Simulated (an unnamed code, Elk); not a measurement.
**BaTiO$_{3}$: Fourier components of the all-electron density**

```
CELL_PARAMETERS angstrom
3.99980 0.00000 0.00000
0.00000 3.99980 0.00000
0.00000 0.00000 4.01800
ATOMIC_POSITIONS crystal
Ba 0.00000 0.00000 0.00000
Ti 0.50000 0.50000 0.48200
O 0.50000 0.50000 0.01600
O 0.50000 0.00000 0.51500
O 0.00000 0.50000 0.51500
```

Atoms are numbered in the order listed.

Conventional cell: a = 4.000 Å, b = 4.000 Å, c = 4.018 Å, α = 90.00°, β = 90.00°, γ = 90.00°. Ba (atom 1) has 12 O at 2.79 to 2.88 Å as nearest neighbours. Ti (atom 2) has 6 O at 1.87 to 2.15 Å as nearest neighbours. O (atom 3) has 2 Ti at 1.87 to 2.15 Å as nearest neighbours. O (atom 4) has 2 Ti at 2.00 Å as nearest neighbours.

The cell is COD entry 2100858, as deposited and not checked against the literature; nothing was relaxed.

No spin–orbit coupling, which matters for the heavy atoms here.

The calculation used Elk 11.2.3 with local patches, DFT, PBE, all-electron APW+lo, Dirac cores, scalar-relativistic bands.

Numerical set-up: a Γ-centred 6×6×6 k mesh, Fermi–Dirac smearing of 0.0544 eV, R·Kmax = 8 on the mean sphere radius, lmax = 10, no spin polarisation; local orbitals for empty d or f shells were added to the species files; the unnamed code's LAPW agrees with Elk's plain run of this crystal within 0.15 eV in the gap (where the two part, Elk's levels and gaps are left out).

|F| is in electrons for the cell listed above (5 atoms), for atoms at rest (no thermal factor, no anomalous dispersion); h k l refer to that cell's reciprocal vectors, one member of each set of equal d and |F|.

```csv
h k l,count,d (Å),sin θ/λ (1/Å),F modulus (e)
0 0 1,2,4.0180,0.124,24.24
0 1 0,4,3.9998,0.125,24.06
1 0 1,8,2.8347,0.176,?
1 -1 0,4,2.8283,0.177,56.41
1 -1 1,8,2.3128,0.216,45.12
0 0 2,2,2.0090,0.249,70.27
0 2 0,4,1.9999,0.250,70.77
1 0 2,8,1.7953,0.279,22.17
0 2 -1,8,1.7904,0.279,21.75
2 -1 0,8,1.7888,0.280,21.60
1 -1 2,8,1.6379,0.305,47.05
1 -2 1,16,1.6341,0.306,47.11
0 2 -2,8,1.4173,0.353,57.65
2 -2 0,4,1.4141,0.354,58.06
0 0 3,2,1.3393,0.373,21.12
1 2 2,16,1.3360,0.374,20.81
2 2 -1,8,1.3339,0.375,?
3 0 0,4,1.3333,0.375,20.13
1 0 3,8,1.2700,0.394,?
3 0 -1,8,1.2654,0.395,42.01
```

Task: Fill in the row 1 0 1.

Result: |F| = 56.43 e.

Task: Fill in the row 2 2 -1.

Result: |F| = 20.48 e.

Task: Fill in the row 1 0 3.

Result: |F| = 41.89 e.

Task: What is F(000)?

Result: The number of electrons in the cell, 102.

Wall time with 5 atoms in the input: unnamed code, 2.1 min on 2 threads of Arm Neoverse V1. The hosts were shared, and the unnamed code was a development build.
